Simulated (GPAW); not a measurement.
Runs of GPAW 26.7.0 on C. Symmetry: Fd-3m, No. 227, cubic system. Conventional cell: a = 3.567 Å, b = 3.567 Å, c = 3.567 Å, α = 90.00°, β = 90.00°, γ = 90.00°. C (site symmetry -43m) is surrounded by 4 C at 1.54 Å. This isn't the form of C at room conditions, which is graphite.

```csv
task,level,potentials or basis,cell,smearing,optimizer,fmax,max steps,convergence,gap on the mesh (eV),pressure (GPa),relaxed volume (Å³/atom)
single point,PBE,"GPAW PAW data sets (gpaw-data 1.2.1), pw",as given,gaussian 0.023 eV,-,-,-,-,4.14,1.4,-
single point,PBE,"GPAW PAW data sets (gpaw-data 1.2.1), pw",as given,gaussian 0.018 eV,-,-,-,-,4.14,1.4,-
relaxation of cell and atoms,PBEsol+D4,"PAW data sets generated in the run's folder for this functional, pw",relaxed,fermi-dirac 0.05 eV,LBFGS,0.01 eV/Å,40,density=1e-05 forces=0.0001,4.05,0.1,5.57
relaxation of cell and atoms,PBEsol+D3(BJ),"PAW data sets generated in the run's folder for this functional, pw",relaxed,fermi-dirac 0.05 eV,LBFGS,0.02 eV/Å,60,density=1e-05 forces=0.0001,4.05,0.1,(a)
single point,PBE,"GPAW PAW data sets (gpaw-data 1.2.1), pw",as given,gaussian 0.015 eV,-,-,-,-,4.14,1.4,-
single point,PBE,"GPAW PAW data sets (gpaw-data 1.2.1), pw",as given,gaussian 0.026 eV,-,-,-,-,4.14,1.4,-
single point,PBE,"GPAW PAW data sets (gpaw-data 1.2.1), pw",as given,gaussian 0.027 eV,-,-,-,-,4.14,1.4,-
single point,PBE,"GPAW PAW data sets (gpaw-data 1.2.1), pw",as given,gaussian 0.013 eV,-,-,-,-,4.14,1.4,-
```

Alike in all rows: no spin polarisation; k mesh 13 × 13 × 13; cutoff (eV) 800.

Task: Fill in the values left out.

Result: (a) 5.56.

Caveats: an odd mesh through Γ misses points on the zone boundary, where band edges often lie; the real-space grid changes only in steps as the cell moves (some runs).

Wall times with 2 atoms in the input: PBE single point (6 runs), 10 s each; PBEsol+D3(BJ) cell relaxation, 28 s; PBEsol+D4 cell relaxation, 44 s. They ran on one thread of Arm Neoverse V2. Each time covers all that its run computed. The hosts were shared, so the times are rough.
